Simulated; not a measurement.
TePt under changes of volume

One of the cells (22.651 Å³/atom); the others are scaled copies at fixed shape and fractional positions:

```
Pt Te
1.0
     1.98157    1.14406    6.66103
    -1.98157    1.14406    6.66103
     0.00000   -2.28812    6.66103
Pt Te
2 2
Direct
  0.12967 0.12967 0.12967
  0.87033 0.87033 0.87033
  0.40200 0.40200 0.40200
  0.59800 0.59800 0.59800
```

```yaml
Program: an electronic-structure code
Functional: r2SCAN
Potentials_or_basis: all-electron LAPW, scalar-relativistic
Cutoff: 288 eV (chosen from the basis error)
Basis_error_allowed: 0.002 eV/atom
k_mesh: 8 × 8 × 8
Occupations: fermi-dirac, width 0.05 eV
Spin: no spin polarisation
```

| volume (Å³/atom) | energy over the lowest point (meV/atom) | pressure (GPa) | largest force (eV/Å) |
| --- | --- | --- | --- |
| 21.292 | 65.52 | 12.6 | 0.983 |
| 21.745 | 35.33 | 8.9 | 0.667 |
| 22.198 | 15.06 | 5.6 | 0.380 |
| 22.651 | ? | ? | ? |
| 23.104 | 0.00 | 0.0 | 0.121 |
| 23.557 | 3.32 | -2.3 | 0.337 |
| 24.010 | 12.77 | -4.3 | 0.535 |

**Question.** What does the run at 22.651 Å³/atom give?

**Answer.** Energy over the lowest point 3.63 meV/atom; pressure 2.6 GPa; largest force 0.118 eV/Å.

Worked out: A Birch-Murnaghan fit of order 3 (a polynomial in V^(-2/3)) to the other rows has its minimum at 23.11 Å³/atom with B0 = V·E''(V) = 125 GPa and B' = 5.1 at fixed shape and positions, which overstates the stiffness. It gives 3.63 meV/atom at 22.651 Å³/atom, against the run's 3.63, and -dE/dV = 2.6 GPa, against 2.6.

Energies are extrapolated to zero smearing.

Time and hardware: 7 timed runs behind this (r2SCAN single point; inputs of 4 atoms) took 42 to 49 s of wall time each (median 45 s), on 2 threads of Intel Xeon Platinum 8488C (Sapphire Rapids). Launch command: `dft run input.yaml --threads 2 --pin off --max-ram 6144MiB --backend cpu --events-out ev --progress --plain --runs-dir out`. The hosts were shared, and the program was a development build.
